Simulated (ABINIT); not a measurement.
A run of ABINIT 10.8.3 (patched build) is set up as follows.

run.abi

```
# Datasets
ndtset 3

# Pseudopotentials
pp_dirpath "./"
pseudos "Au.upf, Ag.upf"

# Structure
acell 3*1.0
rprim
     5.5466609953     0.0000000000     0.0000000000
    -2.7733304977     4.8035493281     0.0000000000
     0.0000000000     0.0000000000     8.8758641779
ntypat 2
znucl 79 47
natom 2
typat 1 2
xred
            2/3            1/3            0.0
            0.0            0.0            1/2

# Plane-wave basis
ecut 40.0

# k points
ngkpt 16 16 10
nshiftk 1
shiftk 0.0 0.0 0.5
istwfk *1

# Exchange and correlation
ixc 7

# Bands and occupations
occopt 4
tsmear 0.2 eV

# SCF cycle
nstep 80

# Output
iomode 3
prteig 0
prtebands 0

# Dataset 1: ground state
nband1 23
tolvrs1 1.0e-12
prtden1 1
prtwf1 0
kptopt1 1

# Dataset 2: empty bands at fixed density
iscf2 -3
getden2 1
nband2 29
nbdbuf2 4
tolwfr2 1.0e-12
nstep2 120
prtden2 0
kptopt2 1

# Dataset 3: wave functions and velocity matrix elements in the full zone
optdriver3 8
wfk_task3 "wfk_optics_fullbz"
getwfk3 2
nband3 25
kptopt3 1
prtevk3 1
inclvkb3 2
```

The input optic.abi:

```
&FILES
 ddkfile_1 = 'runo_DS3_1_EVK.nc',
 ddkfile_2 = 'runo_DS3_2_EVK.nc',
 ddkfile_3 = 'runo_DS3_3_EVK.nc',
 wfkfile = 'runo_DS3_WFK.nc'
/
&PARAMETERS
 broadening = 0.007350,
 domega = 0.002,
 maxomega = 0.8,
 scissor = 0.000000,
 tolerance = 0.002
/
&COMPUTATIONS
 num_lin_comp = 2,
 lin_comp = 11,33,
 num_nonlin_comp = 0
/
```

Potentials or basis: PseudoDojo NC SR LDA v0.4.1 standard.

Command:

```sh
$ mpirun --bind-to none -np 4 abinit run.abi > log 2>&1
$ optic optic.abi > optic.log 2>&1
```

(1) Predict the pressure.

Answers

(1) -9.9 GPa.

The ABINIT run behind this (2 atoms in its input) took 3.7 min of wall time on 4 MPI ranks of Arm Neoverse V1. The host was shared with other jobs, which can slow a run.
